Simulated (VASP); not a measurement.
Here is a VASP 6.6.1 calculation.

The input INCAR:

```
SYSTEM = GaAgS2
PREC = Accurate ; ENCUT = 600
EDIFF = 1E-6 ; ISMEAR = -1
SIGMA = 0.05 ; LREAL = .FALSE.
LASPH = .TRUE. ; NELM = 60
ALGO = Normal ; ISIF = 3
LWAVE = .FALSE. ; LCHARG = .FALSE.
GGA = PS ; IVDW = 12
IBRION = 2 ; NSW = 60
EDIFFG = -0.01
```

File KPOINTS:

```
regular mesh
0
G
  5 5 5
  0 0 0
```

Contents of POSCAR:

```
GaAgS2
1.0
   -2.8770000000      2.8770000000      5.1475000000
    2.8770000000     -2.8770000000      5.1475000000
    2.8770000000      2.8770000000     -5.1475000000
Ag Ga S
2 2 4
Direct
    0.7500000000      0.2500000000      0.5000000000
    0.0000000000      0.0000000000      0.0000000000
    0.2500000000      0.7500000000      0.5000000000
    0.5000000000      0.5000000000      0.0000000000
    0.1790000000      0.6250000000      0.0540000000
    0.8750000000      0.8210000000      0.4460000000
    0.5710000000      0.1250000000      0.9460000000
    0.3750000000      0.4290000000      0.5540000000
```

Potentials or basis: VASP PAW PBE potentials, release 64 (Ag, Ga_d, S).

Run with:

```bash
$ cat potpaw_PBE.64/Ag/POTCAR potpaw_PBE.64/Ga_d/POTCAR potpaw_PBE.64/S/POTCAR > POTCAR
$ mpirun -np 1 vasp_std > vasp.out
```

Question: Predict the band gap on the k mesh.

Answer: 1.05 eV, direct.

Question: Estimate the relaxed cell.

Answer: a = 6.518 Å, b = 6.518 Å, c = 6.518 Å, α = 129.10°, β = 129.10°, γ = 74.85°.

Question: Predict the relaxed volume.

Answer: 20.30 Å³/atom.

Question: Estimate the space group after relaxing (to 0.05 Å).

Answer: I-42d (No. 122).

Forces on the atoms (eV/Å):
```
Ag   0.000  0.000  0.000
Ag   0.000  0.000  0.000
Ga   0.000  0.000  0.000
Ga   0.000  0.000  0.000
S    0.000  0.010  0.000
S   -0.010  0.000  0.000
S    0.000 -0.010  0.000
S    0.010  0.000  0.000
```

Caveat: the PAW data sets were made with another functional, which shifts forces and pressure a little.

Time and hardware: the PBEsol+D3(BJ) cell relaxation behind this (8 atoms in its input) took 18 min of wall time on one MPI rank of Intel Xeon Platinum 8559C (Emerald Rapids). The host was shared with other jobs.
